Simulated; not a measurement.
The system is In2Au.

```xyz
3
Lattice="0.0000 3.2510 3.2510 3.2510 0.0000 3.2510 3.2510 3.2510 0.0000" Properties=species:S:1:pos:R:3 pbc="T T T"
Au    0.0000    0.0000    0.0000
In    4.8765    4.8765    4.8765
In    1.6255    1.6255    1.6255
```

```yaml
Program: an electronic-structure code
Task: relaxation of cell and atoms
Functional: BLYP
Dispersion: D4
Potentials_or_basis: built-in PAW
Cutoff: "420 eV (not typed: the program's choice for these potentials)"
k_mesh: 7 × 7 × 7
Occupations: fermi-dirac, width 0.05 eV
Spin: no spin polarisation
```

At the start: volume 22.91 Å³/atom.

Question: Where does the relaxation end?

Answer: It ends after 6 steps and the volume is 25.10 Å³/atom (+9.6 %); space group Fm-3m (No. 225, to 0.05 Å).

Step by step:
```csv
step,energy change (eV),largest force (eV/Å),volume (Å³)
1,0.0000,0.0000,68.72
2,-0.0860,0.0000,79.27
3,-0.1166,0.0000,76.10
4,-0.1182,0.0000,75.18
5,-0.1182,0.0000,75.30
6,-0.1196,0.0000,75.30
```

Final structure:
```
CELL_PARAMETERS angstrom
0.00000 3.35165 3.35165
3.35165 0.00000 3.35165
3.35165 3.35165 0.00000
ATOMIC_POSITIONS crystal
Au 0.00000 0.00000 0.00000
In 0.75000 0.75000 0.75000
In 0.25000 0.25000 0.25000
```

Caveat: the plane-wave basis is chosen anew once the cell has moved, so the energies of steps on either side of that aren't comparable; pairwise dispersion overbinds metals, which lowers pressure and volume; the PAW data sets come from PBE, with cores solved anew for the run's functional, which leaves a small shift of forces and pressure.

Cost: the BLYP+D4 cell relaxation behind this (3 atoms in its input) needed 11 s on 2 threads of Arm Neoverse V1, with a peak memory of 0.38 GiB. Command: `dft run input.yaml --threads 2 --pin off --max-ram 5632MiB --backend cpu --events-out ev --progress --plain --runs-dir out`. The host was shared, so the time is rough. The program was a development build.
